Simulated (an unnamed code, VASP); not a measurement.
## V2Si in VASP and in the unnamed code

File INCAR:

```
SYSTEM = V2Si
PREC = Accurate ; ENCUT = 600
EDIFF = 1E-6 ; ISMEAR = 0
SIGMA = 0.1 ; LREAL = .FALSE.
LASPH = .TRUE. ; NELM = 100
ALGO = Normal ; ISIF = 3
LWAVE = .FALSE. ; LCHARG = .FALSE.
GGA = PE ; IBRION = 2
NSW = 80 ; EDIFFG = -0.05
```

The input KPOINTS:

```
regular mesh
0
G
  9 9 4
  0 0 0
```

The input POSCAR:

```
V2Si
1.0
    3.2052897751      0.0000000000      0.0000000000
   -1.6026448876      2.7758623717      0.0000000000
    0.0000000000      0.0000000000      5.0964537391
V Si
2 1
Direct
    0.6666666667      0.3333333333      0.7504118684
    0.3333333333      0.6666666667      0.2495881316
    0.0000000000      0.0000000000      0.0000000000
```

Input for the unnamed code:

```yaml
crystal:
  lattice:
    - [3.2052897751, 0.0, 0.0]
    - [-1.6026448876, 2.7758623717, 0.0]
    - [0.0, 0.0, 5.0964537391]
  atoms:
    - { symbol: V, position: [0.6666666667, 0.3333333333, 0.7504118684] }
    - { symbol: V, position: [0.3333333333, 0.6666666667, 0.2495881316] }
    - { symbol: Si, position: [0.0, 0.0, 0.0] }
basis:
  ecutwfc: 420
kpoints:
  mp_grid: { grid: [9, 9, 4] }
hamiltonian:
  xc: pbe
scf:
  occupations: { method: gaussian, width: 0.1 }
output:
  forces: true
  stress: true
  eigenvalues: true
relax:
  adjacent_minimum: "off"
  f_tol: 0.05
  max_steps: 60
  cell: { stress_tol: 0.5 }
```

Alike in both runs: task relaxation of cell and atoms; functional PBE; k mesh 9 × 9 × 4; occupations gaussian, width 0.1 eV; no spin polarisation.

```csv
,VASP,unnamed code
version,VASP 6.6.1,unnamed code
potentials or method,"VASP PAW PBE potentials, release 64 (V_sv, Si)","scalar-relativistic, plane waves, PAW"
plane-wave cutoff (eV),600,420
valence electrons in the cell,30,30
```

|  | VASP | unnamed code | unnamed code less VASP |
| --- | --- | --- | --- |
| gap on the k mesh at the Fermi level, each at its own relaxed structure (eV) | none | none | - |
| relaxed volume (Å³/atom) | 13.98 | 14.00 | +0.018 |
| relaxed cell length with the largest relative difference (Å) | 5.758 | 5.745 | -0.0123 |
| energy change over the relaxation (meV/atom) | -524 | -521 | +3.2 |

A gap of «none» marks a metal or a gap that the smearing closes.
